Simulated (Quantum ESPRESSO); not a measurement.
# MnI2 (P-3m1) in Quantum ESPRESSO: reference runs

Aim: a first look at MnI2 with PBE, on the cell as given.

Program: Quantum ESPRESSO 7.5. These are calculated values, not measurements. Logs are shortened: lines on timing, memory, paths and dates and some standing lists are left out, and cuts for length are marked.

## Step 1: The crystal as given

It takes space group P-3m1 (No. 164, trigonal). Conventional cell: a = 4.160 Å, b = 4.160 Å, c = 6.820 Å, α = 90.00°, β = 90.00°, γ = 120.00°. I (site symmetry 3m) has 3 Mn at 2.95 Å as nearest neighbours. Mn (site symmetry -3m) is surrounded by 6 I at 2.95 Å.

## Step 2: Single point, PBE, collinear spin, ferromagnetic start

The input, pw.in:

```
&CONTROL
  calculation = 'scf'
  prefix = 'pwscf'
  outdir = './tmp'
  pseudo_dir = './pseudo'
  tprnfor = .true.
  tstress = .true.
  disk_io = 'nowf'
/
&SYSTEM
  ibrav = 0
  nat = 3
  ntyp = 2
  ecutwfc = 65
  ecutrho = 780
  nbnd = 25
  occupations = 'smearing'
  smearing = 'fd'
  degauss = 0.00367493
  nspin = 2
  starting_magnetization(1) = 0
  starting_magnetization(2) = 0.2667
/
&ELECTRONS
  conv_thr = 6d-10
  electron_maxstep = 120
  mixing_beta = 0.3
/
ATOMIC_SPECIES
I    126.9045 I.pbe-n-kjpaw_psl.0.2.UPF
Mn    54.9380 mn_pbe_v1.5.uspp.F.UPF
CELL_PARAMETERS angstrom
   4.1600000000    0.0000000000    0.0000000000
  -2.0800000000    3.6026656797    0.0000000000
   0.0000000000    0.0000000000    6.8200000000
ATOMIC_POSITIONS crystal
I      0.6666666667    0.3333333333    0.7500000000
I      0.3333333333    0.6666666667    0.2500000000
Mn     0.0000000000    0.0000000000    0.0000000000
K_POINTS automatic
7 7 4 0 0 0
```

Potentials or basis: SSSP 1.3 efficiency PBE.

Launch:

```bash
OMP_NUM_THREADS=2 pw.x -in pw.in > pw.out
```

pw.out:

```text
This program is part of the open-source Quantum ESPRESSO suite
     for quantum simulation of materials; please cite
         "P. Giannozzi et al., J. Phys.:Condens. Matter 21 395502 (2009);
         "P. Giannozzi et al., J. Phys.:Condens. Matter 29 465901 (2017);
         "P. Giannozzi et al., J. Chem. Phys. 152 154105 (2020);
     in publications or presentations arising from this work. More details at

     Message from routine setup:
     using ibrav=0 with symmetry is DISCOURAGED, use correct ibrav instead

     G-vector sticks info
     --------------------
     sticks:   dense  smooth     PW     G-vecs:    dense   smooth      PW
     Sum        3307    1111    313               253645    48757    7475

     Using Slab Decomposition

     bravais-lattice index     =            0
     lattice parameter (alat)  =       7.8613  a.u.
     unit-cell volume          =     689.7604 (a.u.)^3
     number of atoms/cell      =            3
     number of atomic types    =            2
     number of electrons       =        29.00
     number of Kohn-Sham states=           25
     kinetic-energy cutoff     =      65.0000  Ry
     charge density cutoff     =     780.0000  Ry
     scf convergence threshold =      6.0E-10
     mixing beta               =       0.3000
     number of iterations used =            8  plain     mixing
     Exchange-correlation=  SLA  PW   PBX  PBC
                           (   1   4   3   4   0   0   0)

     celldm(1)=   7.861261  celldm(2)=   0.000000  celldm(3)=   0.000000
     celldm(4)=   0.000000  celldm(5)=   0.000000  celldm(6)=   0.000000

     crystal axes: (cart. coord. in units of alat)
               a(1) = (   1.000000   0.000000   0.000000 )
               a(2) = (  -0.500000   0.866025   0.000000 )
               a(3) = (   0.000000   0.000000   1.639423 )

     reciprocal axes: (cart. coord. in units 2 pi/alat)
               b(1) = (  1.000000  0.577350 -0.000000 )
               b(2) = (  0.000000  1.154701  0.000000 )
               b(3) = (  0.000000 -0.000000  0.609971 )

     PseudoPot. # 1 for I  read from file:
     I.pbe-n-kjpaw_psl.0.2.UPF
     Pseudo is Projector augmented-wave + core cor, Zval =  7.0
     Generated using "atomic" code by A. Dal Corso  v.5.0.99 svn rev. 10869
     Shape of augmentation charge: PSQ
     Using radial grid of 1247 points,  4 beta functions with:
                l(1) =   0
                l(2) =   0
                l(3) =   1
                l(4) =   1
     Q(r) pseudized with 0 coefficients

     PseudoPot. # 2 for Mn read from file:
     mn_pbe_v1.5.uspp.F.UPF
     Pseudo is Ultrasoft + core correction, Zval = 15.0
     Generated by new atomic code, or converted to UPF format
     Using radial grid of  859 points,  6 beta functions with:
                l(1) =   0
                l(2) =   0
                l(3) =   1
                l(4) =   1
                l(5) =   2
                l(6) =   2
     Q(r) pseudized with  8 coefficients,  rinner =    0.950   0.950   0.950
                                                       0.950   0.950

     atomic species   valence    mass     pseudopotential
     I                 7.00   126.90450     I ( 1.00)
     Mn               15.00    54.93800     Mn( 1.00)

     Starting magnetic structure
     atomic species   magnetization
     I               0.000
     Mn              0.267

     12 Sym. Ops., with inversion, found

   Cartesian axes

     site n.     atom                  positions (alat units)
         1        I      tau(   1) = (   0.5000000   0.2886751   1.2295673  )
         2        I      tau(   2) = (  -0.0000000   0.5773503   0.4098558  )
         3        Mn     tau(   3) = (   0.0000000   0.0000000   0.0000000  )

     number of k points=    28  Fermi-Dirac smearing, width (Ry)=  0.0037
                       cart. coord. in units 2pi/alat
        k(    1) = (   0.0000000   0.0000000   0.0000000), wk =   0.0051020
        k(    2) = (   0.0000000   0.0000000   0.1524927), wk =   0.0102041
        k(    3) = (   0.0000000   0.0000000  -0.3049853), wk =   0.0051020
        k(    4) = (   0.0000000   0.1649572   0.0000000), wk =   0.0306122
        k(    5) = (   0.0000000   0.1649572   0.1524927), wk =   0.0306122
        k(    6) = (   0.0000000   0.1649572  -0.3049853), wk =   0.0306122
[... 20 lines left out ...]
        k(   27) = (   0.0000000   0.4948717  -0.1524927), wk =   0.0306122
        k(   28) = (  -0.1428571   0.4123930  -0.1524927), wk =   0.0612245

     Dense  grid:   253645 G-vectors     FFT dimensions: (  72,  72, 120)

     Smooth grid:    48757 G-vectors     FFT dimensions: (  45,  45,  72)

     Check: negative core charge=   -0.000003
     Generating pointlists ...
     new r_m :   0.2921 (alat units)  2.2960 (a.u.) for type    1
     new r_m :   0.2921 (alat units)  2.2960 (a.u.) for type    2

     Initial potential from superposition of free atoms

     starting charge      28.4998, renormalised to      29.0000
     Starting wfcs are   21 randomized atomic wfcs +    4 random wfcs

     Self-consistent Calculation

     iteration #  1     ecut=    65.00 Ry     beta= 0.30
     Davidson diagonalization with overlap
     ethr =  1.00E-02,  avg # of iterations =  5.5

     Threshold (ethr) on eigenvalues was too large:
     Diagonalizing with lowered threshold

     Davidson diagonalization with overlap
     ethr =  6.25E-04,  avg # of iterations =  1.4

     total energy              =    -969.07931506 Ry
     estimated scf accuracy    <       0.19976962 Ry

     total magnetization       =     5.00 Bohr mag/cell
     absolute magnetization    =     5.00 Bohr mag/cell

     iteration #  2     ecut=    65.00 Ry     beta= 0.30
     Davidson diagonalization with overlap
     ethr =  6.89E-04,  avg # of iterations =  1.9

     total energy              =    -969.11825249 Ry
     estimated scf accuracy    <       0.03246701 Ry

     total magnetization       =     5.00 Bohr mag/cell
     absolute magnetization    =     5.00 Bohr mag/cell

     iteration #  3     ecut=    65.00 Ry     beta= 0.30
     Davidson diagonalization with overlap
     ethr =  1.12E-04,  avg # of iterations =  2.8

     total energy              =    -969.12714288 Ry
     estimated scf accuracy    <       0.01013491 Ry

     total magnetization       =     5.00 Bohr mag/cell
     absolute magnetization    =     5.00 Bohr mag/cell

     iteration #  4     ecut=    65.00 Ry     beta= 0.30
     Davidson diagonalization with overlap
     ethr =  3.49E-05,  avg # of iterations =  2.0
[... 78 lines left out ...]
     total magnetization       =     5.00 Bohr mag/cell
     absolute magnetization    =     5.00 Bohr mag/cell

     iteration # 11     ecut=    65.00 Ry     beta= 0.30
     Davidson diagonalization with overlap
     ethr =  1.38E-11,  avg # of iterations =  2.1

     negative rho (up, down):  0.000E+00 1.160E-04

     total energy              =    -969.13168891 Ry
     estimated scf accuracy    <          2.2E-09 Ry

     total magnetization       =     5.00 Bohr mag/cell
     absolute magnetization    =     5.00 Bohr mag/cell

     iteration # 12     ecut=    65.00 Ry     beta= 0.30
     Davidson diagonalization with overlap
     ethr =  7.46E-12,  avg # of iterations =  2.0

     negative rho (up, down):  0.000E+00 1.160E-04

     Magnetic moment per site  (integrated on atomic sphere of radius R)
     atom   1 (R=0.292)  charge=  4.7185  magn=  0.0986
     atom   2 (R=0.292)  charge=  4.7185  magn=  0.0986
     atom   3 (R=0.292)  charge= 13.5848  magn=  4.4979

     End of self-consistent calculation

 ------ SPIN UP ------------

          k = 0.0000 0.0000 0.0000 (  6111 PWs)   bands (ev):

   -76.6719 -45.4115 -45.4115 -45.4022  -8.0334  -7.3187   0.2141   1.5386
     1.5386   2.2637   2.2637   2.4701   3.9995   3.9995   4.0604   4.7090
     4.7090   7.5532   8.8605  10.9465  10.9465  12.7228  13.5590  13.5590
    14.0135

          k = 0.0000 0.0000 0.1525 (  6105 PWs)   bands (ev):

   -76.6719 -45.4115 -45.4115 -45.4022  -7.9577  -7.4213   0.5184   1.5463
     1.5463   2.2630   2.2630   2.4705   3.3814   3.9266   3.9266   4.7914
     4.7914   8.1907   8.9378  10.8262  10.8262  12.4690  13.1422  13.1422
    13.3005

          k = 0.0000 0.0000-0.3050 (  6082 PWs)   bands (ev):

   -76.6719 -45.4115 -45.4115 -45.4022  -7.8343  -7.5711   0.9630   1.5541
     1.5541   2.2624   2.2624   2.4728   2.6559   3.8646   3.8646   4.8631
     4.8631   8.8198   8.9739  10.7175  10.7175  12.1983  12.8294  12.8788
    12.8788

          k = 0.0000 0.1650 0.0000 (  6097 PWs)   bands (ev):

   -76.6719 -45.4117 -45.4116 -45.4022  -7.9279  -7.2755   0.3834   1.4563
     1.5708   2.1249   2.2193   2.3972   3.2878   3.7710   3.7734   4.5156
     4.7189   8.2979   9.5439  10.3501  11.2292  12.3231  12.6833  13.3934
    13.6036

          k = 0.0000 0.1650 0.1525 (  6088 PWs)   bands (ev):
[... 139 lines left out ...]
          k = 0.0000 0.1650-0.1525 (  6088 PWs)   bands (ev):

   -76.6719 -45.4117 -45.4116 -45.4022  -7.8560  -7.3698   0.6447   1.4293
     1.5866   2.1308   2.2134   2.4228   3.0549   3.6384   3.6939   4.3909
     4.8077   8.6890   9.5777  10.4669  11.0226  11.8371  12.3913  13.6288
    13.7307

          k = 0.0000 0.3299-0.1525 (  6101 PWs)   bands (ev):

   -76.6719 -45.4121 -45.4117 -45.4021  -7.5979  -7.2605   0.8984   1.0791
     1.6271   1.6364   2.1859   2.3570   2.6233   2.7953   3.3002   4.5479
     4.6933   8.4578   9.5006  10.6730  10.9995  11.3531  12.9072  14.0278
    14.5988

          k = 0.0000 0.4949-0.1525 (  6098 PWs)   bands (ev):

   -76.6719 -45.4125 -45.4118 -45.4021  -7.3352  -7.1992   0.3426   1.0616
     1.5900   1.6517   2.2020   2.3485   2.4280   2.6102   2.9065   4.5440
     4.6025   7.6592   9.3513  10.4293  10.8459  11.3435  13.4815  14.8340
    15.7863

          k =-0.1429 0.4124-0.1525 (  6103 PWs)   bands (ev):

   -76.6719 -45.4123 -45.4118 -45.4021  -7.4141  -7.1960   0.6891   1.0307
     1.5483   1.7136   1.9062   2.3392   2.4431   2.7365   3.0422   4.2238
     4.5883   8.3055   9.7406  10.8528  10.9849  11.4178  12.7961  13.9114
    14.6604

 ------ SPIN DOWN ----------

          k = 0.0000 0.0000 0.0000 (  6111 PWs)   bands (ev):

   -71.6912 -40.5410 -40.5410 -40.5295  -7.9046  -7.2211   0.6460   3.1614
     3.1614   4.1208   4.1208   4.1728   6.3511   6.3511   6.4190   7.1664
     7.1664   8.3200   9.2449  11.6649  11.6649  13.3684  14.1494  14.1494
    14.6851

          k = 0.0000 0.0000 0.1525 (  6105 PWs)   bands (ev):

   -71.6912 -40.5410 -40.5410 -40.5295  -7.8295  -7.3211   0.9906   3.1996
     3.1996   3.4656   4.0552   4.0552   6.3484   6.3484   6.4414   7.2267
     7.2267   8.9803   9.3830  11.5496  11.5496  12.9527  13.6682  13.6682
    13.7602

          k = 0.0000 0.0000-0.3050 (  6082 PWs)   bands (ev):

   -71.6912 -40.5409 -40.5409 -40.5295  -7.7034  -7.4716   1.6005   2.5802
     3.2436   3.2436   3.9847   3.9847   6.3453   6.3453   6.4495   7.2881
     7.2881   9.4246   9.7730  11.4389  11.4389  12.7236  12.9027  13.3889
    13.3889

          k = 0.0000 0.1650 0.0000 (  6097 PWs)   bands (ev):

   -71.6912 -40.5412 -40.5410 -40.5295  -7.8030  -7.1765   0.8109   2.7306
     3.1060   3.2832   3.8986   4.0324   6.3115   6.5005   6.5583   7.0902
     7.1390   9.0949  10.0064  11.0605  12.0121  12.9388  13.0135  13.8125
    14.0341

          k = 0.0000 0.1650 0.1525 (  6088 PWs)   bands (ev):
[... 139 lines left out ...]
          k = 0.0000 0.1650-0.1525 (  6088 PWs)   bands (ev):

   -71.6912 -40.5412 -40.5410 -40.5295  -7.7319  -7.2684   1.1093   2.6598
     3.1752   3.1875   3.7162   3.7734   6.3052   6.5001   6.6023   7.0215
     7.2317   9.5807  10.0917  11.0889  11.7703  12.3756  12.7633  14.0600
    14.1401

          k = 0.0000 0.3299-0.1525 (  6101 PWs)   bands (ev):

   -71.6912 -40.5419 -40.5412 -40.5294  -7.4851  -7.1556   1.3316   1.6364
     2.4776   3.1106   3.3474   3.3631   6.1723   6.6740   6.7104   7.2147
     7.2529   9.4293  10.1194  11.2509  11.5975  12.0943  13.1031  14.2265
    14.9432

          k = 0.0000 0.4949-0.1525 (  6098 PWs)   bands (ev):

   -71.6912 -40.5424 -40.5413 -40.5293  -7.2361  -7.0891   0.8200   1.2847
     2.5329   2.9902   3.0356   3.1336   6.0661   6.7162   6.7745   7.2490
     7.4246   8.6021   9.9113  10.9105  11.5182  12.0024  13.7078  15.1446
    16.2471

          k =-0.1429 0.4124-0.1525 (  6103 PWs)   bands (ev):

   -71.6912 -40.5422 -40.5414 -40.5293  -7.3087  -7.0901   1.1909   1.3719
     2.4740   2.6019   2.9545   3.2750   6.3542   6.6168   6.7526   7.0649
     7.3536   9.3259  10.2793  11.3468  11.5661  12.0168  13.0715  14.1952
    15.0428

     the Fermi energy is     5.4295 ev

!    total energy              =    -969.13168892 Ry
     estimated scf accuracy    <          2.8E-10 Ry
     smearing contrib. (-TS)   =      -0.00000004 Ry
     internal energy E=F+TS    =    -969.13168888 Ry

     The total energy is F=E-TS. E is the sum of the following terms:
     one-electron contribution =    -203.84966100 Ry
     hartree contribution      =     110.78824794 Ry
     xc contribution           =    -110.18313835 Ry
     ewald contribution        =    -124.83529634 Ry
     one-center paw contrib.   =    -641.05184113 Ry

     total magnetization       =     5.00 Bohr mag/cell
     absolute magnetization    =     5.00 Bohr mag/cell

     convergence has been achieved in  12 iterations

     negative rho (up, down):  0.000E+00 1.160E-04

     Forces acting on atoms (cartesian axes, Ry/au):

     atom    1 type  1   force =     0.00000000    0.00000000    0.01447750
     atom    2 type  1   force =     0.00000000    0.00000000   -0.01447750
     atom    3 type  2   force =     0.00000000   -0.00000000    0.00000000

     Total force =     0.020474     Total SCF correction =     0.000005

     Computing stress (Cartesian axis) and pressure

     negative rho (up, down):  0.000E+00 1.160E-04
          total   stress  (Ry/bohr**3)                   (kbar)     P=       -4.37
  -0.00002825  -0.00000000   0.00000000           -4.16       -0.00        0.00
   0.00000000  -0.00002825   0.00000000            0.00       -4.16        0.00
   0.00000000   0.00000000  -0.00003263            0.00        0.00       -4.80

=------------------------------------------------------------------------------=
   JOB DONE.
=------------------------------------------------------------------------------=
```

Run time: 4.9 min. Hardware: 2 threads of Arm Neoverse V1, shared host; peak memory 1.1 GiB.

Results:

```
Free energy                                           : -13185.7084 eV
Pressure                                              : -0.4 GPa
Largest force                                         : 0.372 eV/Å
Band gap on the k mesh                                : 1.20 eV, indirect (least direct gap 1.34 eV)
Net moment                                            : 5.00 μB per cell
Absolute moment                                       : 5.00 μB per cell
Site moments                                          : I +0.10; Mn +4.50 μB
Valence electrons inside the program's atomic spheres : I 4.72; Mn 13.58
```

Forces in eV/Å, atoms in the order of the input:
```
I    0.000  0.000  0.372
I    0.000  0.000 -0.372
Mn   0.000  0.000  0.000
```

Levels at points of the mesh, in eV from the valence-band top:
Spin up:
```
            k point  band 14  band 15  band 16  band 17  band 18  band 19  band 20  band 21
 (0.00, 0.00, 0.00)    -0.86    -0.80    -0.15    -0.15     2.69     4.00     6.08     6.08
(0.00, 0.00, -0.50)    -1.00    -1.00     0.00     0.00     3.96     4.11     5.85     5.85
```
Spin down:
| k point | band 10 | band 11 | band 12 | band 13 | band 14 | band 15 |
| --- | --- | --- | --- | --- | --- | --- |
| (0.00, 0.00, 0.00) | -0.74 | -0.74 | -0.69 | 1.49 | 1.49 | 1.56 |
| (0.00, 0.00, -0.50) | -1.62 | -0.88 | -0.88 | 1.48 | 1.48 | 1.59 |

Caveat: spin-orbit coupling is left out, which moves the levels of the heavy elements; an odd mesh through Γ misses points on the zone boundary, where band edges often lie; the cell's inner coordinates are idealised or old, which leaves forces on the atoms; this functional lacks dispersion, which binds the layers, so the pressure and a relaxed spacing across them are unreliable. A hybrid or GW would open this gap; PBE tends to underestimate it.
